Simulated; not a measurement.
Li2FeS2:

```
CELL_PARAMETERS angstrom
-1.69477 2.32935 5.51885
1.69477 -2.32935 5.51885
1.69477 2.32935 -5.51885
ATOMIC_POSITIONS crystal
Fe 0.00000 0.00000 0.00000
S 0.13619 0.63619 0.50000
S 0.86381 0.36381 0.50000
Li 0.30159 0.30159 0.00000
Li 0.69841 0.69841 0.00000
```

The cell comes from a database or a generator and needn't be the stable form of this composition.

Base run:

```yaml
Program: an electronic-structure code
Functional: PBE
Potentials_or_basis: built-in PAW
Cutoff: "420 eV (not typed: the program's choice for these potentials)"
k_mesh: 8 × 8 × 8
Occupations: fermi-dirac, width 0.05 eV
Spin: collinear spin, ferromagnetic start
Starting_moments: "[3.8, 0.0, 0.0, 0.0, 0.0] μB"
Fixed_moment: 3.8 μB
```

Its results: pressure 6.4 GPa; site moments Fe +3.07; S +0.13; Li +0.02 μB; largest force 1.582 eV/Å.

Question: The run is repeated on the same cell with these changes: fixed moment from 3.8 μB to 4.5 μB; moments at the start from [3.8, 0.0, 0.0, 0.0, 0.0] to [4.5, 0.0, 0.0, 0.0, 0.0]. What comes out?

Answer: Pressure 7.4 GPa; site moments Fe +3.33; S +0.19; Li +0.03 μB; largest force 1.760 eV/Å.

Caveats: the total moment is fixed, so each spin has its own Fermi level; a cell with one magnetic atom can't hold antiferromagnetic order, which such compounds often take; forces of over 1 eV/Å show positions far from the minimum, so gaps and moduli don't describe the material at rest; the thresholds are loose for stress.

Cost: of two timed runs behind this (PBE single point; inputs of 5 atoms), the shorter took 16 s of wall time and the longer 17 s, on 2 threads of Arm Neoverse V1. Launch command: `dft run input.yaml --threads 2 --pin off --max-ram 5632MiB --backend cpu --events-out ev --progress --plain --runs-dir out`. The hosts were shared, so the times are rough. The program was a development build.
